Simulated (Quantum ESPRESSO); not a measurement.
# TiNb (P1) in Quantum ESPRESSO: reference runs

Reference runs on TiNb: the cell as given.

Everything below comes from runs of Quantum ESPRESSO 7.5. Logs are shortened: lines on timing, memory, paths and dates and some standing lists are left out, and cuts for length are marked.

## Step 1: The structure

The typed cell holds 2 atoms: a = 2.580 Å, b = 2.499 Å, c = 5.090 Å, α = 91.46°, β = 97.75°, γ = 104.23°.

The cell comes from a database or a generator and needn't be the stable form of this composition.

## Step 2: Single point, PBE

Contents of pw.in:

```
&CONTROL
  calculation = 'scf'
  prefix = 'pwscf'
  outdir = './tmp'
  pseudo_dir = './pseudo'
  tprnfor = .true.
  tstress = .true.
  disk_io = 'low'
/
&SYSTEM
  ibrav = 0
  nat = 2
  ntyp = 2
  ecutwfc = 55
  ecutrho = 440
  nbnd = 19
  occupations = 'smearing'
  smearing = 'fd'
  degauss = 0.00367493
/
&ELECTRONS
  conv_thr = 4d-10
  electron_maxstep = 120
  mixing_beta = 0.5
/
ATOMIC_SPECIES
Ti    47.8670 ti_pbe_v1.4.uspp.F.UPF
Nb    92.9064 Nb.pbe-spn-kjpaw_psl.0.3.0.UPF
CELL_PARAMETERS angstrom
   1.5874395000   -2.0250941200   -0.1885963700
   1.5242772900    1.9803799500   -0.0316725500
  -0.3118082700    0.1572574100    5.0775513200
ATOMIC_POSITIONS crystal
Ti     0.4982629000    0.4989173000    0.5001253100
Nb     0.0017371000    0.0010827000    0.9998746900
K_POINTS automatic
11 11 5 0 0 0
```

Contents of pp_density.in:

```
&INPUTPP
  prefix = 'pwscf'
  outdir = './tmp'
  filplot = 'density.dat'
  plot_num = 0
/
&PLOT
  nfile = 1
  filepp(1) = 'density.dat'
  iflag = 3
  output_format = 6
  fileout = 'density.cube'
/
```

Contents of pp_potential.in:

```
&INPUTPP
  prefix = 'pwscf'
  outdir = './tmp'
  filplot = 'potential.dat'
  plot_num = 11
/
&PLOT
  nfile = 1
  filepp(1) = 'potential.dat'
  iflag = 3
  output_format = 6
  fileout = 'potential.cube'
/
```

Potentials or basis: SSSP 1.3 efficiency PBE.

Command:

```console
$ OMP_NUM_THREADS=1 pw.x -in pw.in > pw.out
$ OMP_NUM_THREADS=1 pp.x -in pp_density.in > pp_density.out
$ OMP_NUM_THREADS=1 pp.x -in pp_potential.in > pp_potential.out
```

pw.out:

```text
This program is part of the open-source Quantum ESPRESSO suite
     for quantum simulation of materials; please cite
         "P. Giannozzi et al., J. Phys.:Condens. Matter 21 395502 (2009);
         "P. Giannozzi et al., J. Phys.:Condens. Matter 29 465901 (2017);
         "P. Giannozzi et al., J. Chem. Phys. 152 154105 (2020);
     in publications or presentations arising from this work. More details at

     file Nb.pbe-spn-kjpaw_psl.0.3.0.UPF: wavefunction(s)  4S 4P renormalized

     G-vector sticks info
     --------------------
     sticks:   dense  smooth     PW     G-vecs:    dense   smooth      PW
     Sum         783     389    127                33121    11675    2171

     Using Slab Decomposition

     bravais-lattice index     =            0
     lattice parameter (alat)  =       4.8755  a.u.
     unit-cell volume          =     212.3169 (a.u.)^3
     number of atoms/cell      =            2
     number of atomic types    =            2
     number of electrons       =        25.00
     number of Kohn-Sham states=           19
     kinetic-energy cutoff     =      55.0000  Ry
     charge density cutoff     =     440.0000  Ry
     scf convergence threshold =      4.0E-10
     mixing beta               =       0.5000
     number of iterations used =            8  plain     mixing
     Exchange-correlation= SLA  PW   PBX  PBC
                           (   1   4   3   4   0   0   0)

     celldm(1)=   4.875544  celldm(2)=   0.000000  celldm(3)=   0.000000
     celldm(4)=   0.000000  celldm(5)=   0.000000  celldm(6)=   0.000000

     crystal axes: (cart. coord. in units of alat)
               a(1) = (   0.615280  -0.784912  -0.073099 )
               a(2) = (   0.590799   0.767581  -0.012276 )
               a(3) = (  -0.120855   0.060952   1.968023 )

     reciprocal axes: (cart. coord. in units 2 pi/alat)
               b(1) = (  0.825000 -0.633870  0.070294 )
               b(2) = (  0.840778  0.656157  0.031310 )
               b(3) = (  0.035888 -0.019451  0.510930 )

     PseudoPot. # 1 for Ti read from file:
     ti_pbe_v1.4.uspp.F.UPF
     Pseudo is Ultrasoft + core correction, Zval = 12.0
     Generated by new atomic code, or converted to UPF format
     Using radial grid of  851 points,  6 beta functions with:
                l(1) =   0
                l(2) =   0
                l(3) =   1
                l(4) =   1
                l(5) =   2
                l(6) =   2
     Q(r) pseudized with  6 coefficients,  rinner =    1.000   1.000   1.000
                                                       1.000   1.000

     PseudoPot. # 2 for Nb read from file:
     Nb.pbe-spn-kjpaw_psl.0.3.0.UPF
     Pseudo is Projector augmented-wave + core cor, Zval = 13.0
     Generated using "atomic" code by A. Dal Corso  v.5.0.99 svn rev. 10869
     Shape of augmentation charge: PSQ
     Using radial grid of 1227 points,  6 beta functions with:
                l(1) =   0
                l(2) =   0
                l(3) =   1
                l(4) =   1
                l(5) =   2
                l(6) =   2
     Q(r) pseudized with 0 coefficients

     atomic species   valence    mass     pseudopotential
     Ti               12.00    47.86700     Ti( 1.00)
     Nb               13.00    92.90640     Nb( 1.00)

     No symmetry found

   Cartesian axes

     site n.     atom                  positions (alat units)
         1        Ti     tau(   1) = (   0.5408887   0.0223505   0.9417109  )
         2        Nb     tau(   2) = (  -0.1191311   0.0604118   1.9676357  )

     number of k points=   303  Fermi-Dirac smearing, width (Ry)=  0.0037

     Number of k-points >= 100: set verbosity='high' to print them.

     Dense  grid:    33121 G-vectors     FFT dimensions: (  36,  32,  72)

     Smooth grid:    11675 G-vectors     FFT dimensions: (  24,  24,  45)

     Check: negative core charge=   -0.000004

     Initial potential from superposition of free atoms

     starting charge      23.9978, renormalised to      25.0000

     negative rho (up, down):  1.209E-03 0.000E+00
     Starting wfcs are   20 randomized atomic wfcs

     Self-consistent Calculation

     iteration #  1     ecut=    55.00 Ry     beta= 0.50
     Davidson diagonalization with overlap
     ethr =  1.00E-02,  avg # of iterations =  3.1

     negative rho (up, down):  1.838E-04 0.000E+00

     total energy              =    -446.08002438 Ry
     estimated scf accuracy    <      12.10446060 Ry

     iteration #  2     ecut=    55.00 Ry     beta= 0.50
     Davidson diagonalization with overlap
     ethr =  1.00E-02,  avg # of iterations =  6.3

     negative rho (up, down):  2.761E-04 0.000E+00

     total energy              =    -451.46367754 Ry
     estimated scf accuracy    <      38.03852727 Ry

     iteration #  3     ecut=    55.00 Ry     beta= 0.50
     Davidson diagonalization with overlap
     ethr =  1.00E-02,  avg # of iterations =  4.2

     negative rho (up, down):  3.221E-04 0.000E+00

     total energy              =    -453.81435053 Ry
     estimated scf accuracy    <       6.87359411 Ry

     iteration #  4     ecut=    55.00 Ry     beta= 0.50
     Davidson diagonalization with overlap
     ethr =  1.00E-02,  avg # of iterations =  1.2

     negative rho (up, down):  3.047E-04 0.000E+00

     total energy              =    -453.96287948 Ry
     estimated scf accuracy    <       3.72011757 Ry

     iteration #  5     ecut=    55.00 Ry     beta= 0.50
     Davidson diagonalization with overlap
     ethr =  1.00E-02,  avg # of iterations =  1.0

     negative rho (up, down):  6.310E-04 0.000E+00

     total energy              =    -453.07915678 Ry
     estimated scf accuracy    <       4.19766949 Ry
[... 100 lines left out ...]
     iteration # 17     ecut=    55.00 Ry     beta= 0.50
     Davidson diagonalization with overlap
     ethr =  6.17E-09,  avg # of iterations =  4.1

     negative rho (up, down):  5.213E-04 0.000E+00

     total energy              =    -453.46895328 Ry
     estimated scf accuracy    <       0.00000041 Ry

     iteration # 18     ecut=    55.00 Ry     beta= 0.50
     Davidson diagonalization with overlap
     ethr =  1.63E-09,  avg # of iterations =  1.3

     negative rho (up, down):  5.212E-04 0.000E+00

     total energy              =    -453.46895331 Ry
     estimated scf accuracy    <       0.00000002 Ry

     iteration # 19     ecut=    55.00 Ry     beta= 0.50
     Davidson diagonalization with overlap
     ethr =  6.73E-11,  avg # of iterations =  2.7

     negative rho (up, down):  5.212E-04 0.000E+00

     total energy              =    -453.46895331 Ry
     estimated scf accuracy    <          8.3E-09 Ry

     iteration # 20     ecut=    55.00 Ry     beta= 0.50
     Davidson diagonalization with overlap
     ethr =  3.33E-11,  avg # of iterations =  1.3

     negative rho (up, down):  5.212E-04 0.000E+00

     End of self-consistent calculation

     Number of k-points >= 100: set verbosity='high' to print the bands.

     the Fermi energy is    17.8685 ev

!    total energy              =    -453.46895331 Ry
     estimated scf accuracy    <          3.8E-10 Ry
     smearing contrib. (-TS)   =      -0.00160817 Ry
     internal energy E=F+TS    =    -453.46734514 Ry

     The total energy is F=E-TS. E is the sum of the following terms:
     one-electron contribution =     -45.91303816 Ry
     hartree contribution      =      37.62375136 Ry
     xc contribution           =     -47.29880151 Ry
     ewald contribution        =    -189.38676054 Ry
     one-center paw contrib.   =    -208.49249630 Ry

     convergence has been achieved in  20 iterations

     negative rho (up, down):  5.212E-04 0.000E+00

     Forces acting on atoms (cartesian axes, Ry/au):

     atom    1 type  1   force =     0.00094945    0.00000262    0.00009379
     atom    2 type  2   force =    -0.00094945   -0.00000262   -0.00009379

     Total force =     0.001349     Total SCF correction =     0.000041

     Computing stress (Cartesian axis) and pressure

     negative rho (up, down):  5.212E-04 0.000E+00
          total   stress  (Ry/bohr**3)                   (kbar)     P=      214.21
   0.00170806   0.00004057   0.00037672          251.26        5.97       55.42
   0.00004057   0.00225706  -0.00008494            5.97      332.02      -12.50
   0.00037672  -0.00008494   0.00040338           55.42      -12.50       59.34

=------------------------------------------------------------------------------=
   JOB DONE.
=------------------------------------------------------------------------------=
```

pp_potential.out:

```text
This program is part of the open-source Quantum ESPRESSO suite
     for quantum simulation of materials; please cite
         "P. Giannozzi et al., J. Phys.:Condens. Matter 21 395502 (2009);
         "P. Giannozzi et al., J. Phys.:Condens. Matter 29 465901 (2017);
         "P. Giannozzi et al., J. Chem. Phys. 152 154105 (2020);
     in publications or presentations arising from this work. More details at

     file Nb.pbe-spn-kjpaw_psl.0.3.0.UPF: wavefunction(s)  4S 4P renormalized

     IMPORTANT: XC functional enforced from input :
     Exchange-correlation= PBE
                           (   1   4   3   4   0   0   0)
     Any further DFT definition will be discarded
     Please, verify this is what you really want

     G-vector sticks info
     --------------------
     sticks:   dense  smooth     PW     G-vecs:    dense   smooth      PW
     Sum         783     389    127                33121    11675    2171

     Using Slab Decomposition

     Check: negative core charge=   -0.000004

     negative rho (up, down):  5.212E-04 0.000E+00

     Calling punch_plot, plot_num =  11
     Writing data to file  potential.dat
     Reading data from file  potential.dat

     Writing data to be plotted to file potential.cube
     Plot Type: 3D                     Output format: Gaussian cube

=------------------------------------------------------------------------------=
   JOB DONE.
=------------------------------------------------------------------------------=
```

It took 2.8 min on 1 thread of Intel Xeon Platinum 8488C (Sapphire Rapids), shared host; peak memory 0.28 GiB.

What came out:

* Free energy: -6169.7594 eV
* Pressure: 21.4 GPa
* Largest force: 0.025 eV/Å
* Band gap on the k mesh: none (metal or under the smearing width)

Forces in eV/Å, atoms in the order of the input:
```
Ti   0.024  0.000  0.002
Nb  -0.024  0.000 -0.002
```

Caveat: so large a pressure means that the cell lies far from this level's equilibrium, or that cutoff or potentials fall short.
